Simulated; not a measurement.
AlGa3N4 (Pm), ideal shear of a crystal plane

The calculation used DFT PBEsol, scalar-relativistic, plane waves, PAW. The runs took a 420 eV cutoff, a Γ-centred 8×5×3 mesh and Gaussian smearing (0.05 eV). No spin polarisation. Energies are free energies at this smearing, counted from the undisturbed cell; pressure is positive in compression.

The starting cell (relaxed at this level; it needn't be the usual structure):

```
CELL_PARAMETERS angstrom
0.00000 -3.16498 0.00000
0.00359 0.00000 -5.47849
10.28470 0.00000 0.00024
ATOMIC_POSITIONS crystal
Al 0.50000 0.33264 0.84565
Al 0.50000 0.33264 0.34565
Ga 0.50000 0.66508 0.09491
Ga 0.50000 0.66508 0.59491
Ga 0.00000 0.16844 0.09486
Ga 0.00000 0.16844 0.59486
Ga 0.00000 0.83382 0.34528
Ga 0.00000 0.83382 0.84528
N 0.50000 0.65990 0.90518
N 0.50000 0.65990 0.40518
N 0.00000 0.17362 0.90417
N 0.00000 0.17362 0.40417
N 0.00000 0.83378 0.15557
N 0.00000 0.83378 0.65557
N 0.50000 0.33270 0.16097
N 0.50000 0.33270 0.66097
```

The cut lies on the cell's a–b face, a (1 0 0) plane (indices in the standard cell, whose axes needn't be the Cartesian ones shown) of area 17.34 Å², between layers 1.95 Å apart. Vector c is tilted by f times 0·a + 1·b (length 5.478 Å) with the atoms' Cartesian places fixed: one unrelaxed fault a cell. The traction is dγ/du, the slope of γ against the slip u in Å.

```csv
f,γ (mJ/m²),traction (GPa)
0.0000,0,0.0
0.0833,355,15.8
0.1667,1398,28.2
0.2500,2659,23.3
0.3333,3218,0.1
0.5000,2420,-5.0
0.6667,2563,-0.1
0.8333,1257,-23.4
```

Problem. Read off the first barrier and the stress needed to climb it, and compare with Frenkel's sinusoid.

Solution. The first sampled maximum lies at f = 0.333, a slip of 1.83 Å, with γ ≈ 3218 mJ/m², which stands in for the unstable fault energy γ_us, and the steepest sampled slope before it is 28.2 GPa. A sinusoid γ = γ_us sin²(πu/λ) with its maximum there has λ = 3.65 Å and a largest slope πγ_us/λ = 27.7 GPa (1 mJ/m² per Å = 0.01 GPa).

Problem. Is there a metastable fault on this line?

Solution. The samples dip to a local minimum of 2420 mJ/m² at f = 0.500. If it survives relaxation and slip across the line, it is a planar fault that lets a dislocation split into partials, more widely the lower its energy (an antiphase boundary, where the slip puts unlike atoms in each other's places).

The cut is rigid; relaxing the faces lowers these energies and usually the stresses.

Cost: 8 runs of about 8.4 core-minutes in all, on Arm Neoverse V2 (shared hosts).